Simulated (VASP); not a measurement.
# TiSi (Cmmm) in VASP: further runs

One crystal, TiSi, is run at these levels: PBE; tasks: single point.

Everything below comes from runs of VASP 6.6.1. Logs are shortened: lines on timing, memory, paths and dates and some standing lists are left out, and cuts for length are marked.

## 1. Starting point

Symmetry: Cmmm, No. 65, orthorhombic system. The conventional cell has a = 3.632 Å, b = 4.235 Å, c = 3.804 Å, α = 90.00°, β = 90.00°, γ = 90.00°. Ti (site symmetry mmm) is surrounded by 8 Si at 2.63 to 2.85 Å and 4 Ti at 2.79 Å. Around Si (site symmetry mmm) lie 8 Ti at 2.63 to 2.85 Å and 4 Si at 2.79 Å.

The cell comes from a database or a generator and needn't be the stable form of this composition.

## 2. Single point, PBE

The input, INCAR:

```
ADDGRID = F ; ALGO = Normal
EDIFF = 1E-6 ; ENCUT = 460
GGA = PE ; ISIF = 2
ISMEAR = 0 ; LASPH = T
LCHARG = F ; LREAL = F
LWAVE = F ; NELM = 100
PREC = Accurate ; SIGMA = 0.15
```

The input, KPOINTS:

```
k-points
0
Gamma
  17 17 13
```

The input, POSCAR:

```
TiSi
1.0
    1.8161780000     -2.1176240000      0.0000000000
    1.8161780000      2.1176240000      0.0000000000
    0.0000000000      0.0000000000      3.8039340000
Ti Si
1 1
Direct
    0.4834930000      0.4984350000      0.0139910000
   -0.0019200000      0.0131110000      0.5008130000
```

Potentials or basis: VASP PAW PBE potentials, release 64 (Ti_sv, Si).

Started as:

```console
> cat potpaw_PBE.64/Ti_sv/POTCAR potpaw_PBE.64/Si/POTCAR > POTCAR
> mpirun -np 1 vasp_std > vasp.out
```

OUTCAR:

```text
EDIFF = 1E-6
   ENCUT = 460
   GGA = PE
   ISIF = 2
   ISMEAR = 0
   LASPH = T
   LREAL = F
   NELM = 100
   PREC = Accurate

 Found   1879 irreducible k-points:

 Following reciprocal coordinates:
            Coordinates               Weight
  0.000000  0.000000  0.000000      1.000000
  0.058824 -0.000000  0.000000      2.000000
 -0.000000  0.058824  0.000000      2.000000
  0.117647 -0.000000  0.000000      2.000000
 -0.000000  0.117647  0.000000      2.000000
  0.176471 -0.000000  0.000000      2.000000
   k-points           NKPTS =   1879   k-points in BZ     NKDIM =   1879   number of bands    NBANDS=     12
   number of dos      NEDOS =    301   number of ions     NIONS =      2
   total plane-waves  NPLWV =  11200
   dimension x,y,z NGX =    20 NGY =   20 NGZ =   28
   dimension x,y,z NGXF=    40 NGYF=   40 NGZF=   56
   ions per type =               1   1
   NGX,Y,Z   is equivalent  to a cutoff of  11.92, 11.92, 12.24 a.u.
   NGXF,Y,Z  is equivalent  to a cutoff of  23.84, 23.84, 24.47 a.u.
 SYSTEM =  unknown system
   PREC   = accura    normal or accurate (medium, high low for compatibility)
   ISTART =      0    job   : 0-new  1-cont  2-samecut
   ICHARG =      2    charge: 1-file 2-atom 10-const
   ISPIN  =      1    spin polarized calculation?
   LNONCOLLINEAR =      F non collinear calculations
   LSORBIT =      F    spin-orbit coupling
   LASPH  =      T    aspherical Exc in radial PAW
   ENCUT  =  460.0 eV  33.81 Ry    5.81 a.u.   4.88  4.88  6.65*2*pi/ulx,y,z
   NELM   =    100;   NELMIN=  2; NELMDL= -5     # of ELM steps
   EDIFF  = 0.1E-05   stopping-criterion for ELM
   LREAL  =      F    real-space projection
   EDIFFG = 0.1E-04   stopping-criterion for IOM
   NSW    =      0    number of steps for IOM
   IBRION =     -1    ionic relax: 0-MD 1-quasi-New 2-CG
   NFREE  =      0    steps in history (QN), initial steepest desc. (CG)
   ISIF   =      2    stress and relaxation
   ISYM   =      2    0-nonsym 1-usesym 2-fastsym
   POTIM  = 0.5000    time-step for ionic-motion
   TEBEG  =    0.0;   TEEND  =   0.0 temperature during run
   PSTRESS=    0.0 pullay stress
   NELECT =      16.0000    total number of electrons
   NUPDOWN=      -1.0000    fix difference up-down
   EMIN   =  10.00;   EMAX   =-10.00  energy-range for DOS
   EFERMI =   0.00;   METHOD = LEGACY
   ISMEAR =     0;   SIGMA  =   0.15  broadening in eV -4-tet -1-fermi 0-gaus
   EFERMI_NEDOS =   21; number of points for ismear=-14 and -15
   IALGO  =     38    algorithm
   IMIX   =      4    mixing-type and parameters
     AMIX     =   0.40;   BMIX     =  1.00
     AMIX_MAG =   1.60;   BMIX_MAG =  1.00
  volume/ion in A,a.u.               =      14.63        98.73
  Fermi-wavevector in a.u.,A,eV,Ry     =   1.338725  2.529824 24.384157  1.792185
  Thomas-Fermi vector in A             =   2.467173
   LORBIT       =      0    0 simple, 1 ext, 2 COOP (PROOUT), +10 PAW based schemes
   GGA     = PE    functional components
   LHFCALC =     F    Hartree Fock is set to
   AEXX    =    0.0000 exact exchange contribution
   IVDW    =     0    specifies the selected vdW correction
   LEPSILON=     F    determine dielectric tensor
   LRPA    =     F    only Hartree local field effects (RPA)
 non-spin polarized calculation
 Gauss-broadening in eV      SIGMA  =   0.15
  energy-cutoff  :      460.00
  volume of cell :       29.26
 maximum number of plane-waves:       673
   NGX =  9   NGY =  9   NGZ = 13

 number of electron      16.0000003 magnetization

 Free energy of the ion-electron system (eV)
  ---------------------------------------------------
  ext. energy  EPLUGINS =         0.00000000
  ---------------------------------------------------
  free energy    TOTEN  =       -14.30520130 eV

  energy without entropy =      -14.29145865  energy(sigma->0) =      -14.29832998

 E-fermi :  10.1255     XC(G=0): -11.7296

 val. band max:       10.1181430278   @ k =   0.4118   0.2941   0.0769
 cond. band min:      10.1276448365   @ k =   0.2941   0.4706  -0.0769
 fundamental gap:      0.0095018088
 Fermi energy:        10.1255369769

 k-point     1 :       0.0000    0.0000    0.0000
  band No.  band energies     occupation
      1     -46.5850      2.00000
      2     -22.9955      2.00000
      3     -22.5813      2.00000
      4     -22.4743      2.00000
      5      -1.6011      2.00000
      6       7.6918      2.00000
      7       8.4793      2.00000
      8       8.9892      2.00000
      9      11.7720      0.00000
     10      12.4531      0.00000
     11      13.0268      0.00000
     12      15.2918      0.00000

 k-point     2 :       0.0588   -0.0000    0.0000
  band No.  band energies     occupation
      1     -46.5827      2.00000
      2     -22.9931      2.00000
      3     -22.5904      2.00000
      4     -22.4831      2.00000
      5      -1.5316      2.00000
      6       7.7447      2.00000
      7       8.4328      2.00000
      8       8.9905      2.00000
      9      11.8372      0.00000
     10      12.4647      0.00000
     11      12.9399      0.00000
     12      14.8846      0.00000

 k-point     3 :      -0.0000    0.0588    0.0000
  band No.  band energies     occupation
      1     -46.5827      2.00000
      2     -22.9931      2.00000
      3     -22.5904      2.00000
      4     -22.4831      2.00000
      5      -1.5316      2.00000
      6       7.7447      2.00000
      7       8.4328      2.00000
      8       8.9905      2.00000
      9      11.8372      0.00000
     10      12.4647      0.00000
     11      12.9399      0.00000
     12      14.8846      0.00000

 k-point     4 :       0.1176   -0.0000    0.0000
  band No.  band energies     occupation
      1     -46.5760      2.00000
      2     -22.9863      2.00000
      3     -22.6263      2.00000
      4     -22.4984      2.00000
      5      -1.3241      2.00000
      6       7.8815      2.00000
      7       8.3129      2.00000
      8       8.9582      2.00000
      9      12.0056      0.00000
     10      12.5154      0.00000
     11      12.7235      0.00000
     12      13.8709      0.00000

 k-point     5 :      -0.0000    0.1176    0.0000
  band No.  band energies     occupation
      1     -46.5760      2.00000
      2     -22.9863      2.00000
      3     -22.6263      2.00000
      4     -22.4984      2.00000
      5      -1.3241      2.00000
      6       7.8815      2.00000
      7       8.3129      2.00000
      8       8.9582      2.00000
      9      12.0056      0.00000
     10      12.5154      0.00000
     11      12.7235      0.00000
     12      13.8709      0.00000

 k-point     6 :       0.1765   -0.0000    0.0000
  band No.  band energies     occupation
      1     -46.5659      2.00000
      2     -22.9759      2.00000
      3     -22.6965      2.00000
      4     -22.5052      2.00000
      5      -0.9825      2.00000
      6       7.9674      2.00000
      7       8.2161      2.00000
      8       8.7929      2.00000
      9      12.1837      0.00000
     10      12.4718      0.00000
     11      12.6468      0.00000
     12      12.9960      0.00000

 [... further k-points ...]

------------------------ aborting loop because EDIFF is reached ----------------------------------------

  FORCE on cell =-STRESS in cart. coord.  units (eV):
  Direction    XX          YY          ZZ          XY          YZ          ZX
  --------------------------------------------------------------------------------------
  -------------------------------------------------------------------------------------
  Total        0.0509750     -0.0912593      0.1299594     -0.0002307     -0.0001752     -0.0764450
  in kB        2.7912422     -4.9970960      7.1161967     -0.0126352     -0.0095918     -4.1859074
  external PRESSURE =       1.6367810 kB  Pullay stress =       0.0000000 kB

 VOLUME and BASIS-vectors are now :
 -----------------------------------------------------------------------------
  energy-cutoff  :      460.00
  volume of cell :       29.26
      direct lattice vectors                 reciprocal lattice vectors
     1.816178000 -2.117624000  0.000000000     0.275303412 -0.236113682  0.000000000
     1.816178000  2.117624000  0.000000000     0.275303412  0.236113682  0.000000000
     0.000000000  0.000000000  3.803934000     0.000000000  0.000000000  0.262885739

 POSITION                                       TOTAL-FORCE (eV/Angst)
 -----------------------------------------------------------------------------------
      1.78336      0.03164      0.05322         0.326792      0.000182     -0.405002
      1.83650     -2.08579      1.90506        -0.326792     -0.000182      0.405002
 -----------------------------------------------------------------------------------
    total drift:                                0.000009      0.000043      0.000277

  FREE ENERGIE OF THE ION-ELECTRON SYSTEM (eV)
  ---------------------------------------------------
  free  energy   TOTEN  =       -14.3052013044 eV

  energy  without entropy=      -14.2914586541  energy(sigma->0) =      -14.29832998
```

Wall time 2.8 min (1 thread of Intel Xeon 6975P-C (Granite Rapids), shared host); peak memory 0.67 GiB.

The run converged, but some of its settings lie outside the range that counts as converged, so its numbers aren't taken as properties of the crystal.

Results:

| Item | Value |
| --- | --- |
| Free energy | -14.3052 eV |
| Pressure | 0.2 GPa |
| Largest force | 0.520 eV/Å |
| Band gap on the k mesh | none (metal or under the smearing width) |

## 3. Single point, PBE

INCAR, as its differences from that of step 2:

```diff
@@ -3,3 +3,3 @@
 GGA = PE ; ISIF = 2
-ISMEAR = 0 ; LASPH = T
+ISMEAR = 1 ; LASPH = T
 LCHARG = F ; LREAL = F
```

KPOINTS is that of step 2.

The input, POSCAR:

```
TiSi
1.0
    1.8161780000     -2.1176240000      0.0000000000
    1.8161780000      2.1176240000      0.0000000000
    0.0000000000      0.0000000000      3.8039340000
Ti Si
1 1
Direct
    0.5000000000      0.5000000000      0.0000000000
    0.0000000000      0.0000000000      0.5000000000
```

Potentials or basis: VASP PAW PBE potentials, release 64 (Ti_sv, Si).

Started as:

```console
> cat potpaw_PBE.64/Ti_sv/POTCAR potpaw_PBE.64/Si/POTCAR > POTCAR
> mpirun -np 1 vasp_std > vasp.out
```

It took 54 s on 1 thread of Intel Xeon 6975P-C (Granite Rapids), shared host; peak memory 0.29 GiB.

The run converged, but some of its settings lie outside the range that counts as converged, so its numbers aren't taken as properties of the crystal.

What came out:

```yaml
Free_energy: -14.3169 eV
Pressure: -0.2 GPa
Band_gap_on_the_k_mesh: none (metal or under the smearing width)
```

## 4. Single point, PBE

INCAR is that of step 3.

KPOINTS is that of step 3.

The input, POSCAR:

```
TiSi
1.0
    1.8161780000     -2.1176240000      0.0000000000
    1.8161780000      2.1176240000      0.0000000000
    0.0000000000      0.0000000000      3.8039340000
Ti Si
1 1
Direct
    0.4834930000      0.4984350000      0.0139910000
   -0.0019200000      0.0131110000      0.5008130000
```

Started as:

```console
> cat potpaw_PBE.64/Ti_sv/POTCAR potpaw_PBE.64/Si/POTCAR > POTCAR
> mpirun -np 1 vasp_std > vasp.out
```

Run time: 2.9 min. Hardware: 1 thread of Intel Xeon 6975P-C (Granite Rapids), shared host; peak memory 0.66 GiB.

The run converged, but some of its settings lie outside the range that counts as converged, so its numbers aren't taken as properties of the crystal.

Results:

```yaml
Free_energy: -14.2983 eV
Pressure: 0.1 GPa
Largest_force: 0.516 eV/Å
Band_gap_on_the_k_mesh: none (metal or under the smearing width)
```

## 5. The reference run

An earlier run on the cell as given: functional PBEsol; potentials or basis VASP PAW PBE potentials, release 64 (Ti_sv, Si); cutoff 520 eV; k mesh 10 × 10 × 7; occupations fermi-dirac, width 0.05 eV; no spin polarisation.

* Pressure: -4.3 GPa
* Band gap on the k mesh: none (metal or under the smearing width)
